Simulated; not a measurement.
The system is CaNi2.

```
Ni Ca
1.0
     0.00000    3.56266    3.56266
     3.56266    0.00000    3.56266
     3.56266    3.56266    0.00000
Ni Ca
4 2
Direct
  0.12500 0.12500 0.62500
  0.12500 0.62500 0.12500
  0.62500 0.12500 0.12500
  0.12500 0.12500 0.12500
  0.75000 0.75000 0.75000
  0.50000 0.50000 0.50000
```

The cell is a database's computed one.

| Item | Value |
| --- | --- |
| Program | unnamed code |
| Task | relaxation of cell and atoms |
| Functional | revPBE |
| Dispersion | D3(BJ) |
| Potentials or basis | built-in PAW |
| Cutoff | 420 eV (not typed: the program's choice for these potentials) |
| k mesh | 7 × 7 × 7 |
| Occupations | fermi-dirac, width 0.05 eV |
| Spin | collinear spin, ferromagnetic start |
| Starting moments | [1.0, 1.0, 1.0, 1.0, 0.0, 0.0] μB |

At the start: volume 15.07 Å³/atom.

Q: Where does the relaxation end?

A: It ends after 4 steps and the volume is 14.58 Å³/atom (-3.3 %); space group Fd-3m (No. 227, to 0.05 Å); moment 0.00 μB per cell.

The path:
```csv
step,energy change (eV),largest force (eV/Å),volume (Å³)
1,0.0000,0.0000,90.44
2,-0.0299,0.0000,87.98
3,-0.0309,0.0000,87.47
4,-0.0302,0.0000,87.47
```

Final structure:
```yaml
crystal:
  lattice:
    - [0.00000, 3.52324, 3.52324]
    - [3.52324, 0.00000, 3.52324]
    - [3.52324, 3.52324, 0.00000]
  atoms:
    - { symbol: Ni, position: [0.12500, 0.12500, 0.62500] }
    - { symbol: Ni, position: [0.12500, 0.62500, 0.12500] }
    - { symbol: Ni, position: [0.62500, 0.12500, 0.12500] }
    - { symbol: Ni, position: [0.12500, 0.12500, 0.12500] }
    - { symbol: Ca, position: [0.75000, 0.75000, 0.75000] }
    - { symbol: Ca, position: [0.50000, 0.50000, 0.50000] }
```

Caveat: the plane-wave basis is chosen anew once the cell has moved, so the energies of steps on either side of that aren't comparable; pairwise dispersion overbinds metals, which lowers pressure and volume; the PAW data sets come from PBE, with cores solved anew for the run's functional, which leaves a small shift of forces and pressure; the starting moments weren't kept.

Run time: the revPBE+D3(BJ) cell relaxation behind this (6 atoms in its input) needed 44 s (wall time) on 2 threads of Arm Neoverse V1, with a peak memory of 0.51 GiB. Launch command: `dft run input.yaml --threads 2 --pin off --max-ram 5120MiB --backend cpu --events-out ev --progress --plain --runs-dir out`. The host was shared, and the program was a development build.
